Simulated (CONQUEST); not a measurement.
MoP:

```
CELL_PARAMETERS angstrom
3.19100 0.00000 0.00000
0.00000 3.22300 0.00000
0.00000 0.00000 5.58240
ATOMIC_POSITIONS crystal
Mo 0.00000 0.00000 0.00000
Mo 0.00000 0.50000 0.50000
P 0.50000 0.00000 0.33333
P 0.50000 0.50000 0.83333
```

```yaml
Program: CONQUEST 1.3
Task: single point
Functional: PBE
Potentials_or_basis: PseudoDojo NC PBE, SZ, grid cutoff 120 Ha
k_mesh: 8 × 8 × 5
Occupations: fermi-dirac, width 0.05 eV
Spin: no spin polarisation
```

On this cell: pressure 27.4 GPa; largest force 0.020 eV/Å; band gap on the k mesh none (metal or under the smearing width).

The same run follows on a disturbed copy (atoms moved at random, drawn with an rms of 0.05 Å):

```xyz
4
Lattice="3.1910 0.0000 0.0000 0.0000 3.2230 0.0000 0.0000 0.0000 5.5824" Properties=species:S:1:pos:R:3 pbc="T T T"
Mo    0.0045    0.0266    0.0120
Mo    0.0045    1.6381    2.8032
P     1.5640    0.0408    1.8908
P     1.5640    1.6523    4.6820
```

Task: What changes?

Result: The energy (extrapolated to zero smearing) moves by +9.3 meV/atom; pressure 27.8 GPa; largest force 0.869 eV/Å; band gap on the k mesh none (metal or under the smearing width).

Forces on the atoms (eV/Å):
```
Mo  -0.769  0.256  0.316
Mo  -0.769  0.256  0.316
P    0.766 -0.248 -0.323
P    0.766 -0.248 -0.323
```

Stress tensor (GPa, compression positive):
```
33.01 -0.18 -0.21
-0.18 26.35  0.90
-0.21  0.90 23.98
```

Caveats: the atomic basis is small; the basis of atomic orbitals isn't converged, which shifts pressures, moduli and gaps; so large a pressure means that the cell lies far from this level's equilibrium, or that cutoff or potentials fall short (some runs).

Timing: two timed runs behind this (PBE single point) needed 24 s of wall time each, on one thread of Intel Xeon Platinum 8488C (Sapphire Rapids). Launch command: `OMP_NUM_THREADS=1 Conquest`. The hosts were shared, so the times are rough.
